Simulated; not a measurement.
A plane-wave DFT run (scalar-relativistic PAW potentials unless the input names others): input and command.

```yaml
crystal:
  lattice:
    - [3.2584935827, 0.0, 0.0]
    - [-1.6292467914, 2.8219382207, 0.0]
    - [0.0, 0.0, 5.4180780607]
  atoms:
    - { symbol: Li, position: [0.6666666667, 0.3333333333, 0.382571683] }
    - { symbol: Li, position: [0.3333333333, 0.6666666667, 0.617428317] }
    - { symbol: Zr, position: [0.0, 0.0, 0.0] }
    - { symbol: "N", position: [0.6666666667, 0.3333333333, 0.7774450134] }
    - { symbol: "N", position: [0.3333333333, 0.6666666667, 0.2225549866] }
basis:
  ecutwfc: 420
kpoints:
  mp_grid: { grid: [12, 12, 6] }
hamiltonian:
  xc: pbesol
scf:
  occupations: { method: gaussian, width: 0.02 }
  mixing: { algorithm: anderson, beta: 1.5, ndim: 1, preconditioner: none }
  max_iter: 100
output:
  forces: true
  eigenvalues: true
  stress: true
```

```bash
dft run input.yaml --threads 2 --pin off --max-ram 5120MiB --backend cpu --events-out ev --progress --plain --runs-dir out
```

Q: Will this input run?

A: The program refuses it, because of mixing far too strong (scf.mixing: not typed → {"algorithm": "anderson", "beta": 1.5, "ndim": 1, "preconditioner": "none"}). Without that key it is accepted.

Abridged log:
```
Error: invalid value for `scf.mixing.beta`: must be finite and in (0, 1]; got 1.5
```